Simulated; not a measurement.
## TlI: the effect of functional

The system is TlI.

```
CELL_PARAMETERS angstrom
4.14126 0.00000 0.00000
0.00000 4.14126 0.00000
0.00000 0.00000 4.14126
ATOMIC_POSITIONS crystal
Tl 0.00000 0.00000 0.00000
I 0.50000 0.50000 0.50000
```

The cell isn't the ideal one: volume scaled by 0.96.

Alike in all runs:

| Property | Result |
| --- | --- |
| Program | unnamed code |
| Task | single point |
| Potentials or basis | built-in PAW |
| k mesh | 6 × 6 × 6 |
| Occupations | fermi-dirac, width 0.05 eV |
| Spin | no spin polarisation |

```csv
functional,cutoff,gap on the mesh (eV),pressure (GPa)
PBE,420 eV (not typed: the program's choice for these potentials),1.47,2.2
PBEsol,420 eV (not typed: the program's choice for these potentials),?,?
r2SCAN,500 eV (not typed: the program's choice for these potentials),1.81,1.8
```

Question: What does the run with functional PBEsol give?

Answer: gap on the mesh 1.37 eV; pressure -0.1 GPa.

Caveats: spin-orbit coupling is left out, which as a rule narrows the gap of such compounds by several tenths of an eV; the PAW data sets come from PBE, with cores solved anew for the run's functional, which leaves a small shift of forces and pressure (some runs).

A k mesh can miss the band edges.

Wall time of the runs with 2 atoms in the input: PBE single point, 1.6 s; PBEsol single point, 1.8 s; r2SCAN single point, 4.2 s. They ran on 2 threads of Arm Neoverse N1. The times give a sense of scale, and aren't a controlled comparison. The hosts were shared, and the program was a development build.
